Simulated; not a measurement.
# CdSe (Cadmoselite) (P1): notebook

Aim: see how the results for CdSe (Cadmoselite) move with the level of theory and the settings. Levels: r2SCAN, revPBE+D4. Tasks: relaxation of the atoms, relaxation of cell and atoms.

All numbers are computed with an electronic-structure code; they aren't measurements. Logs are shortened: lines on timing, memory, paths and dates and some standing lists are left out, and cuts for length are marked.

### 1 The cell of the first run

The typed cell holds 4 atoms: a = 4.300 Å, b = 4.300 Å, c = 7.020 Å, α = 90.00°, β = 90.00°, γ = 120.00°.

### 2 Relaxation of the atoms, r2SCAN, collinear spin, antiferromagnetic start (atoms moved at random, drawn with an rms of 0.05 Å)

File input.yaml:

```yaml
crystal:
  lattice:
    - [4.3, 0.0, 0.0]
    - [-2.15, 3.7239092363, 0.0]
    - [0.0, 0.0, 7.02]
  atoms:
    - { symbol: Cd, position: [0.679318, 0.32381, 0.496803], spin: 0.5 }
    - { symbol: Cd, position: [0.334802, 0.65334, -0.001076], spin: -0.5 }
    - { symbol: Se, position: [0.65968, 0.315968, 0.883709] }
    - { symbol: Se, position: [0.324523, 0.667605, 0.378412] }
kpoints:
  mp_grid: { grid: [5, 5, 3] }
scf:
  occupations: { method: gaussian, width: 0.01 }
hamiltonian:
  xc: r2scan
  pseudopotentials: { kind: all_electron, datasets: crystal }
magnetization:
  spin_polarized: true
output:
  forces: true
  stress: true
relax:
  f_tol: 0.005
  max_steps: 60
```

Potentials or basis: all-electron PAW datasets made for the crystal.

Command:

```bash
$ dft run input.yaml --threads 2 --pin off --max-ram 6144MiB --backend cpu --events-out ev --progress --plain --runs-dir out
```

The log of the run:

```text
Warning: RAYON_NUM_THREADS=2 ignored (pool sized by the plan → 2); use --threads N
The last accepted step is kept in <dir> (removed where the run ends without a failure and the disk answers)
hamiltonian.pseudopotentials.datasets: crystal makes datasets for this crystal and solves the spheres of its atoms anew in each pass: cutoff 360.0 eV, the density's 2520.0 eV;, for an error of 0.50 meV an atom under PBE, 2.0 meV for the cell; an energy difference from a run of another recipe may be off by several times the error for the cell, under r2SCAN by more, where some 0.1 meV an atom stays at smaller errors; Se in spheres of 1.291 Å, 16 of its electrons in bands; Cd in spheres of 1.175 Å, 20 of its electrons in bands
Engine: dft, x86_64-unknown-linux-gnu
Pseudopotentials: kind: all_electron
Pseudopotential: Cd, paw, valence charge 20, recommended cutoff 360 eV (normal), crystal/all_electron/r2scan/scalar/gaussian/Cd, Koelling and Harmon's equation, gaussian nucleus
Pseudopotential: Se, paw, valence charge 16, recommended cutoff 360 eV (normal), crystal/all_electron/r2scan/scalar/gaussian/Se, Koelling and Harmon's equation, gaussian nucleus
Functional definition: r2SCAN
  parameter k0 = 0.174
  parameter k1 = 0.065
  parameter a1 = 4.9479
  exchange = r2scan_x(k0 = k0, k1 = k1, a1 = a1)
  correlation = r2scan_c
a search for the magnetic state begins, with frozen cores and fixed partial waves. It gives no result and prints no iterations
the search for the magnetic state of this step took 15 SCF iterations with frozen cores. It stayed in its first state, in which the spheres begin
Crystal: 4 atoms, lattice volume = 112.410 Å³
Basis set: ecut = 360 eV, 1761 PW (Γ), exchange–correlation on 144×144×240 points (64 copies of the dense FFT grid, shifted against one another)
Bands: 44, of which v1, the nominal top of the filled ones, is band 36 counted from 1 (35 counted from 0)
Symmetry: 1 space group operations
Space group: P1 (ITA 1), of the structure as read, at distance tolerance 4.8e-5 Å
Magnetic group: BNS 1.1 (UNI 1), of the structure as read, at distance tolerance 4.8e-5 Å
k-points: 38 of 75 (time reversal used)
Non-local potential: Cd, projectors of the file, l = 0: 2, l = 1: 2, l = 2: 2
Non-local potential: Se, projectors of the file, l = 0: 1, l = 1: 1, l = 2: 3
PAW form: soft (Blöchl's): semilocal exchange-correlation on the pseudo side does not see the compensation charge
PAW one-centre angular grid: Cd, 590 points (default); XC on its mesh's 1817 points in the sphere
PAW one-centre angular grid: Se, 590 points (default); XC on its mesh's 1883 points in the sphere
Initial density: read from a saved state, or passed on in memory by an earlier SCF of this step, an earlier step, the calling program or the single point that the run made first
Starting moments: Σ|m| = 1 μB on 2 of 4 sites; this step starts from the density that it was given
Initial wavefunctions: pseudopotential atomic-orbital guess
Functional: x = r2scan, c = r2scan; τ floored in thin density (d = 2e-4 eV/Å³)
iter 1 solved again at ethr=2.18e-5 eV; its pass at ethr=1.00e-1 eV (dr2=1.57e-2 eV) is discarded
SCF iter   1: F=—  HF=-436791.108514 eV  |F-HF|=—  |Δ(HF+E_count)|=         —  Δρ=3.36e-3 (↑3.36e-3 ↓3.36e-3)  dr2=1.18e-2  dr2_τ=5.14e-4  dr2_m=2.86e-11  M=0.000 μB ∫|m|=0.000 μB  β_m=0.30  ethr=2.18e-5  ⟨swp⟩=8.9  Hψ=24578  notcnv=0
preconditioner: auto → Resta (q_TF=auto, 2.533 Å⁻¹)  ε∞=3.7  [insulator: Δε(μ)=1.217 eV  Ē_g=12.785 eV  σ=0.010 eV  W_gap=1.00  n_scr=34 (ndim 8)  ℏωp=21.0 eV  f_vac=0.200  D(μ)=0.00/eV (n_scr^D=0)  ε∞_Penn≈3.7]
spin=Collinear: Resta preconditioning applied to the charge; magnetization (m = ρ↑ − ρ↓) channel mixes plain (no charge-response kernel on spin).
SCF iter   2: F=—  HF=-436791.100665 eV  |F-HF|=—  |Δ(HF+E_count)|=   7.85e-3  Δρ=2.39e-3 (↑2.39e-3 ↓2.39e-3)  dr2=5.48e-3  dr2_τ=7.29e-6  dr2_m=1.64e-11  M=0.000 μB ∫|m|=0.000 μB  β_m=0.30  ethr=1.64e-5  ⟨swp⟩=4.1  Hψ=8924  notcnv=0  defer=24  κ⁻¹=1.0e0(r=1)
SCF iter   3: F=—  HF=-436791.103168 eV  |F-HF|=—  |Δ(HF+E_count)|=   2.50e-3  Δρ=8.61e-4 (↑8.61e-4 ↓8.61e-4)  dr2=2.25e-3  dr2_τ=4.42e-6  dr2_m=1.34e-12  M=0.000 μB ∫|m|=0.000 μB  β_m=0.30  ethr=7.61e-6  ⟨swp⟩=3.4  Hψ=9428  notcnv=0  defer=4  κ⁻¹=5.7e-4(r=2)
iter 4 solved again at ethr=1.16e-7 eV; its pass at ethr=3.12e-6 eV (dr2=8.32e-5 eV) is discarded
SCF iter   4: F=—  HF=-436791.110726 eV  |F-HF|=—  |Δ(HF+E_count)|=   7.56e-3  Δρ=2.61e-4 (↑2.61e-4 ↓2.61e-4)  dr2=8.29e-5  dr2_τ=1.15e-5  dr2_m=3.69e-13  M=0.000 μB ∫|m|=0.000 μB  β_m=0.30  ethr=1.16e-7  ⟨swp⟩=2.0  Hψ=23490  notcnv=0  κ⁻¹=5.7e-4(r=2)
SCF iter   5: F=—  HF=-436791.110572 eV  |F-HF|=—  |Δ(HF+E_count)|=   1.54e-4  Δρ=2.06e-4 (↑2.06e-4 ↓2.06e-4)  dr2=5.74e-5  dr2_τ=8.63e-8  dr2_m=2.13e-13  M=0.000 μB ∫|m|=0.000 μB  β_m=0.30  ethr=1.15e-7  ⟨swp⟩=3.0  Hψ=6754  notcnv=0  κ⁻¹=3.6e-5(r=3)
SCF iter   6: F=—  HF=-436791.110344 eV  |F-HF|=—  |Δ(HF+E_count)|=   2.28e-4  Δρ=7.30e-5 (↑7.30e-5 ↓7.30e-5)  dr2=1.83e-5  dr2_τ=4.63e-8  dr2_m=7.35e-15  M=0.000 μB ∫|m|=0.000 μB  β_m=0.30  ethr=7.97e-8  ⟨swp⟩=3.0  Hψ=9438  notcnv=0  defer=2  κ⁻¹=3.6e-5(r=3)
SCF iter   7: F=—  HF=-436791.110306 eV  |F-HF|=—  |Δ(HF+E_count)|=   3.78e-5  Δρ=5.56e-5 (↑5.56e-5 ↓5.56e-5)  dr2=9.66e-6  dr2_τ=1.05e-8  dr2_m=3.43e-15  M=0.000 μB ∫|m|=0.000 μB  β_m=0.30  ethr=2.54e-8  ⟨swp⟩=3.0  Hψ=7002  notcnv=0  κ⁻¹=5.9e-6(r=4)
[... 62 lines left out ...]
spin=Collinear: Resta preconditioning applied to the charge; magnetization (m = ρ↑ − ρ↓) channel mixes plain (no charge-response kernel on spin).
SCF iter   2: F=—  HF=-436791.168058 eV  |F-HF|=—  |Δ(HF+E_count)|=   4.66e-7  Δρ=1.10e-5 (↑1.09e-5 ↓1.10e-5)  dr2=1.62e-7  dr2_τ=1.88e-11  dr2_m=1.64e-9  M=0.000 μB ∫|m|=0.000 μB  β_m=0.30  ethr=3.56e-10  ⟨swp⟩=3.0  Hψ=6684  notcnv=0  κ⁻¹=1.0e0(r=1)
SCF iter   3: F=—  HF=-436791.168058 eV  |F-HF|=—  |Δ(HF+E_count)|=   2.06e-7  Δρ=6.02e-6 (↑6.01e-6 ↓6.02e-6)  dr2=7.37e-8  dr2_τ=1.47e-11  dr2_m=5.00e-10  M=0.000 μB ∫|m|=0.000 μB  β_m=0.30  ethr=2.25e-10  ⟨swp⟩=2.0  Hψ=6080  notcnv=0  κ⁻¹=1.3e-1(r=2)
SCF iter   4: F=—  HF=-436791.168058 eV  |F-HF|=—  |Δ(HF+E_count)|=   8.62e-8  Δρ=2.33e-6 (↑2.32e-6 ↓2.33e-6)  dr2=2.33e-8  dr2_τ=1.94e-12  dr2_m=7.40e-11  M=0.000 μB ∫|m|=0.000 μB  β_m=0.30  ethr=1.02e-10  ⟨swp⟩=3.0  Hψ=6571  notcnv=0  κ⁻¹=2.2e-2(r=3)
SCF iter   5: F=—  HF=-436791.168058 eV  |F-HF|=—  |Δ(HF+E_count)|=   1.40e-8  Δρ=7.62e-7 (↑7.60e-7 ↓7.62e-7)  dr2=3.82e-9  dr2_τ=6.54e-13  dr2_m=5.80e-12  M=0.000 μB ∫|m|=0.000 μB  β_m=0.30  ethr=3.23e-11  ⟨swp⟩=3.0  Hψ=6696  notcnv=0  κ⁻¹=1.1e-3(r=4)
SCF iter   6: F=—  HF=-436791.168058 eV  |F-HF|=—  |Δ(HF+E_count)|=   2.27e-9  Δρ=4.24e-7 (↑4.24e-7 ↓4.24e-7)  dr2=8.36e-10  dr2_τ=3.26e-12  dr2_m=1.62e-12  M=0.000 μB ∫|m|=0.000 μB  β_m=0.30  ethr=5.30e-12  ⟨swp⟩=3.4  Hψ=6752  notcnv=0  κ⁻¹=6.1e-4(r=5)
SCF iter   7: F=—  HF=-436791.168058 eV  |F-HF|=—  |Δ(HF+E_count)|=  1.75e-10  Δρ=2.43e-7 (↑2.42e-7 ↓2.43e-7)  dr2=3.04e-10  dr2_τ=1.81e-13  dr2_m=4.25e-13  M=0.000 μB ∫|m|=0.000 μB  β_m=0.30  ethr=1.80e-12 (applied; sched 1.16e-12)  ⟨swp⟩=3.4  Hψ=6239  notcnv=0  κ⁻¹=1.8e-4(r=6)
SCF iter   8: F=—  HF=-436791.168058 eV  |F-HF|=—  |Δ(HF+E_count)|=  6.40e-10  Δρ=8.18e-8 (↑8.12e-8 ↓8.18e-8)  dr2=2.20e-11  dr2_τ=2.43e-13  dr2_m=7.08e-14  M=0.000 μB ∫|m|=0.000 μB  β_m=0.30  ethr=1.82e-12 (applied; sched 1.00e-12)  ⟨swp⟩=3.0  Hψ=6323  notcnv=0  κ⁻¹=3.4e-5(r=7)
SCF iter   9: F=-436791.168058 eV  HF=-436791.168058 eV  |F-HF|=2.33e-10  |Δ(HF+E_count)|=  2.33e-10  Δρ=3.20e-8 (↑3.17e-8 ↓3.20e-8)  dr2=4.69e-12  dr2_τ=1.60e-14  dr2_m=7.20e-15  M=0.000 μB ∫|m|=0.000 μB  ethr=1.72e-12 (applied; sched 1.00e-12)  ⟨swp⟩=2.0  Hψ=6080  notcnv=0
the starting moments were not kept: the SCF closed with an absolute magnetisation of 3.5e-6 μB, where they sum to 1 μB in size (2 sites). That is at most 0.1 of that sum. Measured as dr2_m measures the in/out step, that magnetisation stands 2.1e-12 eV from none, at or under the dr2_threshold of 2.5e-8 eV: it is no larger than a step whose dr2_m would equal this threshold.
SCF 5 converged in 9 iterations: F = -436791.168058 eV  dr2 = 4.69e-12
  Residual-converged pass: ⟨swp⟩=3.0  Hψ=4632  notcnv=0  max |occ|·‖R‖ = 2.0e-6 eV (tolerance 3.3e-6 eV)  dr2=4.65e-12  dr2_τ=1.46e-14  dr2_m=6.43e-15  dr2_onsite=5.74e-9  max |Δocc| = 0.0e0
relax step   4: F+E_penalty+E_count = -436791.16805835 eV  Δ(F+E_penalty+E_count) = +3.714e-6 eV  max|allowed force component| = 3.188e-3 eV/Å  Δτ_max = 0.0000 Å  (9 SCF iters, accepted)
SCF converged after 9 iterations
Stability not checked: this state was not tested for a lower state beside it, because the mixer in use, unlike msr1, does not test its closes by its own steps (another_mixer; see scf.mixing.algorithm and scf.lower_state_search)
Magnetization: 0.0000 μB (36.0000 up, 36.0000 down)
Absolute magnetization: 0.0000 μB (∫|ρ↑−ρ↓|)
Spin contamination: 0.2266 ħ² per cell (⟨S²⟩ above its minimum at these occupations)
Per-site moments (μB) at R_I (Å): [(1.2872335199318992e-8, 1.0855061023126127), (-1.4773077399233724e-8, 1.085590178556695), (-5.241160993875164e-9, 1.085590178556695), (2.8844718632553772e-9, 1.0855061023126127)]
Free energy (F): -436791.168058 eV
Harris-Foulkes:  -436791.168058 eV  (|F-HF|=2.33e-10)
Internal energy: -436791.168058 eV  (E = F + TS)
E sigma→0 (E₀):  -436791.168058 eV
Past the cutoff: the bands carry plane waves up to 2.50 times it, of which those up to 1.5 times it add -0.000935 eV an atom, each by itself; the spheres take 0.001196 eV an atom off the energy for waves past 2.50 times it
Past the cutoffs: a stress includes 0.0046 GPa for waves and charges beyond them, in addition to the slope of what the spheres take
In the spheres:  the bands' charges fall short by 1.1e-5 e at most (sound up to 1e-3)
Fermi energy:    8.473843 eV
--- Per-component energies (eV) ---
  E_band       = -1806.623658
  E_kinetic    = 890.490948
  E_local      = -11561.516570  (includes V_loc(G=0)·N_el)
  E_nonlocal   = -2004.656408
  E_hartree    = 5450.361411
  E_xc         = -319.377618
  E_vxc        = -468.511464  (∫ρ·V_xc dr)
  E_paw        = -445475.226749  (= ΣΔE_a)
  E_vpaw       = -24151.336721  (= ΣTr[D̂ρ^β])
  E_vtau       = 33.505405  (kinetic-family band-sum trace: ∫τ·v_τ [+ j·A + Jᵃ·Aᵃ] dr)
  E_ewald      = -8325.921317
  E_smearing   = -0.000000  (= −TS)
  E_closure    = 24554.678243  (closes the sum)
  Σ components = -436791.168058   (vs F -436791.168058, Δ=-5.82e-11)
  The terms above E_closure are by the made datasets' own strengths, without shells solved beside the bands.
--- Forces (eV/Å), atoms counted from 1 ---
  atom   1  Cd    -0.00200634    -0.00067679    -0.00234991
  atom   2  Cd     0.00135683     0.00024793     0.00018079
  atom   3  Se     0.00081285    -0.00065293     0.00318805
  atom   4  Se    -0.00016522     0.00108711    -0.00101908
  max |Σ_I F_I| component: 5.33e-6 eV/Å
--- Stress (GPa, compression-positive) ---
        1.504804      -0.003673      -0.000794
       -0.003673       1.498551      -0.000499
       -0.000794      -0.000499       1.448073
  P = ⅓ Tr σ = 1.4838 GPa (14.838 kbar)
--- Relaxed structure (4 steps of the walk, 4 accepted, 0 SCFs on fresh bases) ---
  F+E_penalty+E_count = -436791.16805835 eV   max|allowed force component| = 3.188e-3 eV/Å
  atoms:
    - { symbol: Cd, position: [0.6670260348934032, 0.32339486000901513, 0.5017486946582201] }
    - { symbol: Cd, position: [0.33215619614923897, 0.6569780553966824, 0.0017201933635072665] }
    - { symbol: Se, position: [0.6655908527488689, 0.323652631374083, 0.877162830319686] }
    - { symbol: Se, position: [0.333549916208489, 0.6566974532202196, 0.37721628165858684] }
```

Run time: 4.7 min. Hardware: 2 threads of Intel Xeon 6975P-C (Granite Rapids), shared host; peak memory 2.7 GiB.

Results:

```yaml
Free_energy: -436791.1681 eV
Energy_gained_by_relaxing: 14.4 meV/atom
Ionic_steps: 4
Pressure_after_relaxing: 1.5 GPa
Largest_force_after_relaxing: 0.003 eV/Å
Band_gap_on_the_k_mesh: 1.17 eV
Net_moment: 0.00 μB per cell
Absolute_moment: 0.00 μB per cell
```

Forces on the atoms (eV/Å):
```
Cd  -0.002 -0.001 -0.002
Cd   0.001  0.000  0.000
Se   0.001 -0.001  0.003
Se   0.000  0.001 -0.001
```

Step by step:
| step | energy change (eV) | largest force (eV/Å) |
| --- | --- | --- |
| 1 | 0.0000 | 0.6882 |
| 2 | -0.0478 | 0.3074 |
| 3 | -0.0578 | 0.0032 |
| 4 | -0.0578 | 0.0034 |

Final structure:
```cif
data_structure
_symmetry_space_group_name_H-M 'P 1'
_symmetry_Int_Tables_number 1
_cell_length_a 4.3000
_cell_length_b 4.3000
_cell_length_c 7.0200
_cell_angle_alpha 90.000
_cell_angle_beta 90.000
_cell_angle_gamma 120.000
_cell_volume 112.41
loop_
_atom_site_label
_atom_site_type_symbol
_atom_site_fract_x
_atom_site_fract_y
_atom_site_fract_z
_atom_site_occupancy
Cd1 Cd 0.66703 0.32339 0.50175 1
Cd2 Cd 0.33216 0.65698 0.00172 1
Se1 Se 0.66559 0.32365 0.87716 1
Se2 Se 0.33355 0.65670 0.37722 1
```

Caveat: the program listed the state as in doubt; an odd mesh through Γ misses points on the zone boundary, where band edges often lie; the starting moments weren't kept.

### 3 Relaxation of cell and atoms, r2SCAN, collinear spin, random start (volume scaled by 0.96)

File input.yaml:

```yaml
crystal:
  lattice:
    - [4.2418847678, 0.0, 0.0]
    - [-2.1209423839, 3.6735799689, 0.0]
    - [0.0, 0.0, 6.9251235047]
  atoms:
    - { symbol: Cd, position: [0.6666666667, 0.3333333333, 0.5], spin: 0.485 }
    - { symbol: Cd, position: [0.3333333333, 0.6666666667, 0.0], spin: 0.515 }
    - { symbol: Se, position: [0.6666666667, 0.3333333333, 0.885] }
    - { symbol: Se, position: [0.3333333333, 0.6666666667, 0.385] }
kpoints:
  mp_grid: { grid: [7, 7, 4] }
scf:
  occupations: { method: fermi_dirac, width: 0.15 }
  lower_state_search: "off"
hamiltonian:
  xc: r2scan
  pseudopotentials: { kind: all_electron, lapw: { basis_error: 0.001 } }
magnetization:
  spin_polarized: true
  initial_magnetization: 1.0
  spin_locking: { lock_magnetization: hard }
output:
  forces: true
  stress: true
relax:
  f_tol: 0.02
  max_steps: 60
  cell: {}
```

Potentials or basis: all-electron LAPW, scalar-relativistic.

Command:

```bash
$ dft run input.yaml --threads 2 --pin off --max-ram 6144MiB --backend cpu --events-out ev --progress --plain --runs-dir out
```

Wall time 7.9 min (2 threads of Intel Xeon 6975P-C (Granite Rapids), shared host); peak memory 1.1 GiB.

The run converged. Its results:

- Free energy: -436789.6570 eV
- Relaxed volume: 29.88 Å³/atom
- Relaxed cell: a = 4.257 Å, b = 4.257 Å, c = 7.614 Å, α = 90.00°, β = 90.00°, γ = 120.00°
- Space group after relaxing (to 0.05 Å): P6_3mc (No. 186)
- Energy gained by relaxing: 67.0 meV/atom
- Ionic steps: 10
- Pressure after relaxing: 0.0 GPa
- Absolute moment: 1.00 μB per cell
- Site moments: Cd +0.09; Se +0.23 μB

Step by step:
```
step  energy change (eV)  largest force (eV/Å)  volume (Å³)
   1              0.0000                0.3361       107.91
   2             -0.2454                0.0734       123.59
   3             -0.2526                0.0415       121.65
   4             -0.2540                0.0147       121.27
   5             -0.2573                0.0989       120.22
   6             -0.2624                0.0864       119.66
   7             -0.2671                0.0141       119.91
   8             -0.2676                0.0060       119.65
   9             -0.2677                0.0018       119.51
  10             -0.2680                0.0018       119.51
```

Final structure:
```cif
data_structure
_symmetry_space_group_name_H-M 'P 1'
_symmetry_Int_Tables_number 1
_cell_length_a 4.2573
_cell_length_b 4.2573
_cell_length_c 7.6139
_cell_angle_alpha 90.000
_cell_angle_beta 90.000
_cell_angle_gamma 120.000
_cell_volume 119.51
loop_
_atom_site_label
_atom_site_type_symbol
_atom_site_fract_x
_atom_site_fract_y
_atom_site_fract_z
_atom_site_occupancy
Cd1 Cd 0.66667 0.33333 0.51594 1
Cd2 Cd 0.33333 0.66667 0.01594 1
Se1 Se 0.66667 0.33333 0.86906 1
Se2 Se 0.33333 0.66667 0.36906 1
```

Caveat: the total moment is fixed, so each spin has its own Fermi level. Zero-point motion and thermal expansion aren't in these numbers.

(Part 1 of 2 ends here.)
